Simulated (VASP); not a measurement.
Crystal: GaIr.

```
CELL_PARAMETERS angstrom
3.00400 0.00000 0.00000
0.00000 3.00400 0.00000
0.00000 0.00000 3.00400
ATOMIC_POSITIONS crystal
Ir 0.50000 0.50000 0.50000
Ga 0.00000 0.00000 0.00000
```

```yaml
Program: VASP 6.6.1
Task: single point
Functional: PBE
Potentials_or_basis: VASP PAW PBE potentials, release 64 (Ir, Ga_d)
Cutoff: 900 eV
k_mesh: 19 × 19 × 19
Occupations: methfessel-paxton, width 0.1 eV
Spin: no spin polarisation
```

On this cell: pressure 13.6 GPa; largest force zero by symmetry; band gap on the k mesh none (metal or under the smearing width).

The same run follows on a disturbed copy (grid = ENCUT=900 k=19x19x19 ISMEAR=1 SIGMA=0.1 PREC=Accurate EDIFF=1e-08 LREAL=False ADDGRID=False LASPH=True; atoms moved at random, drawn with an rms of 0.1 Å):

```
Ir Ga
1.0
     3.00400    0.00000    0.00000
     0.00000    3.00400    0.00000
     0.00000    0.00000    3.00400
Ir Ga
1 1
Cartesian
  1.4643 1.5705 1.5592
  0.0150 -0.0859 0.0003
```

What changes?

The energy (extrapolated to zero smearing) moves by +55.3 meV/atom; pressure 16.5 GPa; largest force 1.322 eV/Å; band gap on the k mesh none (metal or under the smearing width).

Forces in eV/Å, atoms in the order of the input:
```
Ir   0.436 -1.156 -0.471
Ga  -0.436  1.156  0.471
```

Stress tensor (GPa, compression positive):
```
17.14 -2.03 -0.81
-2.03 15.36  2.19
-0.81  2.19 17.10
```

Of two timed runs behind this (PBE single point; inputs of 2 atoms), the shorter needed 1.9 min of wall time and the longer 29 min, on one MPI rank of Intel Xeon Platinum 8488C (Sapphire Rapids). Launch command: `mpirun -np 1 vasp_std > vasp.out`. The hosts were shared with other jobs.
